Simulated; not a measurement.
**TaNi$_{2}$: the lowest state among those tried**

We look at TaNi$_{2}$: an experimental structure (space group I4/mmm, primitive cell doubled), with 6 atoms per cell. Source: COD entry 1522278; it may be a high-temperature, high-pressure or metastable form.

```
CELL_PARAMETERS angstrom
-1.58000 1.58000 3.97500
1.58000 -1.58000 3.97500
3.16000 3.16000 -7.95000
ATOMIC_POSITIONS crystal
Ni 0.33300 0.33300 0.00000
Ni 0.33300 0.33300 0.50000
Ni 0.66700 0.66700 0.00000
Ni 0.66700 0.66700 0.50000
Ta 0.00000 0.00000 0.00000
Ta 0.00000 0.00000 0.50000
```

Atoms are numbered from 1 in the order listed.

Level of theory: DFT, PBE+U, PAW, plane waves, scalar-relativistic.

```json
{"Hubbard term (Dudarev form)": "U − J = 6.2 eV on Ni d, on Löwdin-orthonormalised all-electron atomic orbitals", "Plane-wave cutoff": "420 eV", "k-point mesh": "7×7×5 (Γ-centred)", "Occupations": "Fermi–Dirac smearing, 0.1 eV"}
```

A static U favours moments and orbital order; the result depends on U and need not be the measured state. The U is a test value, not one fitted to this metal, and a U on a metal's d shells tends to overstate moments.

The mesh has less symmetry than the lattice, which lowers the symmetry of the run.

Only collinear orders within this cell were tried; the true ground state may need a larger cell.

Q: Which state comes out lowest among 5 converged runs with various starts and settings? Give the order, the site moments and the gap.

A: Non-magnetic, no gap on the k-mesh.

Machine: 2 threads of Intel(R) Xeon(R) Platinum 8488C, on a shared host.

Q: About how long does the run “no spin polarisation” take there, and how much memory does it need?

A: 12 s, 0.82 GiB (9 iterations, 72 k-points after symmetry).
